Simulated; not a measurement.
**Where the states of TiNi lie**

```
Ti Ni
1.0
     2.79989    0.00000    0.00000
    -0.00131    4.17109    0.00000
    -0.45186   -0.00906    4.64906
Ti Ni
2 2
Cartesian
  0.8971 1.0382 3.3086
  1.4496 3.1238 1.3404
  2.3688 3.1231 3.8213
  -0.0221 1.0389 0.8278
```

Structure from Materials Project entry mp-1179013 (possibly hypothetical), not relaxed further.

Spin polarisation is left out, and whether a magnetic state lies lower isn't shown here.

The calculation used an electronic-structure code, DFT, r2SCAN, all-electron LAPW, scalar-relativistic.

Settings: a Γ-centred 12×8×7 k mesh, Fermi–Dirac smearing of 0.05 eV, basis error target 0.5 meV/atom, no spin polarisation.

Problem. Which of the resolved shells contributes most within 0.3 eV of the Fermi level?

Solution. Ti 3d, with 59 % of all states there; Ni 3d follows with 29 %.

Problem. Where is the centre of the filled Ni 3d states between -14 eV and the top of the filled states?

Solution. -2.44 eV from the Fermi level.

Problem. Tabulate the density of states.

Solution. States per eV and cell, averaged over 0.6 eV, from -8.2 to 1.8 eV, with energies (bin centres) from the Fermi level; empty bins are left out. The partial columns, the largest 4 alone, are projections on Löwdin-orthogonalised atomic shells (those that the program's projection atoms carry: the occupied ones and, for some elements, an empty d or f shell; other empty shells have no column), summed over atoms of an element. Weights on diffuse s and p shells depend on that basis and aren't pure angular character.
```json
{"E (eV)": "-8.0", "total": "0.07", "Ni 3d": "0.00", "Ti 3d": "0.00", "Ni 4s": "0.03", "Ti 4s": "0.04"}
{"E (eV)": "-7.4", "total": "0.25", "Ni 3d": "0.00", "Ti 3d": "0.00", "Ni 4s": "0.10", "Ti 4s": "0.13"}
{"E (eV)": "-6.8", "total": "0.41", "Ni 3d": "0.00", "Ti 3d": "0.01", "Ni 4s": "0.18", "Ti 4s": "0.19"}
{"E (eV)": "-6.2", "total": "0.52", "Ni 3d": "0.01", "Ti 3d": "0.02", "Ni 4s": "0.24", "Ti 4s": "0.22"}
{"E (eV)": "-5.6", "total": "0.67", "Ni 3d": "0.04", "Ti 3d": "0.06", "Ni 4s": "0.31", "Ti 4s": "0.24"}
{"E (eV)": "-5.0", "total": "1.17", "Ni 3d": "0.15", "Ti 3d": "0.17", "Ni 4s": "0.51", "Ti 4s": "0.30"}
{"E (eV)": "-4.4", "total": "2.05", "Ni 3d": "0.52", "Ti 3d": "0.58", "Ni 4s": "0.68", "Ti 4s": "0.23"}
{"E (eV)": "-3.8", "total": "4.53", "Ni 3d": "2.56", "Ti 3d": "1.12", "Ni 4s": "0.26", "Ti 4s": "0.52"}
{"E (eV)": "-3.2", "total": "7.04", "Ni 3d": "5.12", "Ti 3d": "1.34", "Ni 4s": "0.12", "Ti 4s": "0.30"}
{"E (eV)": "-2.6", "total": "9.64", "Ni 3d": "7.74", "Ti 3d": "1.35", "Ni 4s": "0.14", "Ti 4s": "0.17"}
{"E (eV)": "-2.0", "total": "10.32", "Ni 3d": "8.69", "Ti 3d": "1.14", "Ni 4s": "0.16", "Ti 4s": "0.15"}
{"E (eV)": "-1.4", "total": "3.91", "Ni 3d": "2.52", "Ti 3d": "0.91", "Ni 4s": "0.17", "Ti 4s": "0.17"}
{"E (eV)": "-0.8", "total": "3.35", "Ni 3d": "1.09", "Ti 3d": "1.65", "Ni 4s": "0.12", "Ti 4s": "0.22"}
{"E (eV)": "-0.2", "total": "3.32", "Ni 3d": "0.99", "Ti 3d": "1.83", "Ni 4s": "0.11", "Ti 4s": "0.11"}
{"E (eV)": "0.4", "total": "5.51", "Ni 3d": "1.33", "Ti 3d": "3.77", "Ni 4s": "0.10", "Ti 4s": "0.06"}
{"E (eV)": "1.0", "total": "4.05", "Ni 3d": "0.68", "Ti 3d": "2.99", "Ni 4s": "0.09", "Ti 4s": "0.07"}
{"E (eV)": "1.6", "total": "3.92", "Ni 3d": "0.43", "Ti 3d": "3.24", "Ni 4s": "0.06", "Ti 4s": "0.08"}
```

The run behind this (4 atoms in its input) took 7.2 min (wall time) on one thread of Arm Neoverse V2, with a peak memory of 2.7 GiB. The command was `dft run input.yaml --threads 1 --pin off --max-ram 4096MiB --backend cpu --events-out ev --progress --plain --runs-dir out`. The host was shared, so the time is rough. The program was a development build.
